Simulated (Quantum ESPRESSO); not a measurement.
A calculation with Quantum ESPRESSO 7.5 of ZnPt (ASE script, structure typed inline):

File run.py:

```python
import numpy as np
from ase.calculators.espresso import Espresso, EspressoProfile
from ase import Atoms

atoms = Atoms(['Pt', 'Zn'],
              cell=[[2.864, 0.0, 0.0], [0.0, 2.864, 0.0], [0.0, 0.0, 3.51]],
              scaled_positions=[[0.0, 0.0, 0.0], [0.5, 0.5, 0.5]],
              pbc=True)

input_data = {
    'control': {'calculation': 'scf', 'prefix': 'pwscf', 'outdir': './tmp', 'tprnfor': True, 'tstress': True, 'disk_io': 'nowf'},
    'system': {'ecutwfc': 55.0, 'ecutrho': 440.0, 'nbnd': 26, 'occupations': 'smearing', 'smearing': 'fd', 'degauss': 0.00367493},
    'electrons': {'conv_thr': 4e-10, 'electron_maxstep': 120, 'mixing_beta': 0.5},
}
pseudopotentials = {'Zn': 'Zn_pbe_v1.uspp.F.UPF', 'Pt': 'pt_pbe_v1.4.uspp.F.UPF'}
profile = EspressoProfile(command='pw.x', pseudo_dir='pseudo')
dft = Espresso(profile=profile, input_data=input_data, pseudopotentials=pseudopotentials, kpts=(9, 9, 8), koffset=(0, 0, 0))
atoms.calc = dft

print(f'energy {atoms.get_potential_energy():.8f} eV')
print('forces (eV/A)')
print(np.round(atoms.get_forces(), 6))
print('stress (eV/A^3, Voigt)')
print(np.round(atoms.get_stress(), 8))
print(f'Fermi level {dft.get_fermi_level():.4f} eV')
```

Potentials or basis: SSSP 1.3 efficiency PBE.

Command:

```sh
$ OMP_NUM_THREADS=1 python run.py
```

**Question.** Write the same calculation in another form: native input, structure typed inline.

**Answer.** As run:

File pw.in:

```
&CONTROL
  calculation = 'scf'
  prefix = 'pwscf'
  outdir = './tmp'
  pseudo_dir = './pseudo'
  tprnfor = .true.
  tstress = .true.
  disk_io = 'low'
/
&SYSTEM
  ibrav = 0
  nat = 2
  ntyp = 2
  ecutwfc = 55
  ecutrho = 440
  nbnd = 26
  occupations = 'smearing'
  smearing = 'fd'
  degauss = 0.00367493
/
&ELECTRONS
  conv_thr = 4d-10
  electron_maxstep = 120
  mixing_beta = 0.5
/
ATOMIC_SPECIES
Pt   195.0840 pt_pbe_v1.4.uspp.F.UPF
Zn    65.3800 Zn_pbe_v1.uspp.F.UPF
CELL_PARAMETERS angstrom
   2.8640000000    0.0000000000    0.0000000000
   0.0000000000    2.8640000000    0.0000000000
   0.0000000000    0.0000000000    3.5100000000
ATOMIC_POSITIONS crystal
Pt     0.0000000000    0.0000000000    0.0000000000
Zn     0.5000000000    0.5000000000    0.5000000000
K_POINTS automatic
9 9 8 0 0 0
```

File pp_density.in:

```
&INPUTPP
  prefix = 'pwscf'
  outdir = './tmp'
  filplot = 'density.dat'
  plot_num = 0
/
&PLOT
  nfile = 1
  filepp(1) = 'density.dat'
  iflag = 3
  output_format = 6
  fileout = 'density.cube'
/
```

pp_potential.in

```
&INPUTPP
  prefix = 'pwscf'
  outdir = './tmp'
  filplot = 'potential.dat'
  plot_num = 11
/
&PLOT
  nfile = 1
  filepp(1) = 'potential.dat'
  iflag = 3
  output_format = 6
  fileout = 'potential.cube'
/
```

Potentials or basis: SSSP 1.3 efficiency PBE.

The run is started by

```console
$ OMP_NUM_THREADS=1 pw.x -in pw.in > pw.out
$ OMP_NUM_THREADS=1 pp.x -in pp_density.in > pp_density.out
$ OMP_NUM_THREADS=1 pp.x -in pp_potential.in > pp_potential.out
```

Both were run:

|  | ASE script, structure typed inline | native input, structure typed inline |
| --- | --- | --- |
| Pressure | 2.2 GPa | 2.2 GPa |
| Band gap on the k mesh | none (metal or under the smearing width) | none (metal or under the smearing width) |

Keys that steer only the numerical path or the files written may differ.

Cost: two timed runs behind this (PBE single point; inputs of 2 atoms) took 40 s of wall time each, on one thread of Arm Neoverse V1. The hosts were shared, so the times are rough.
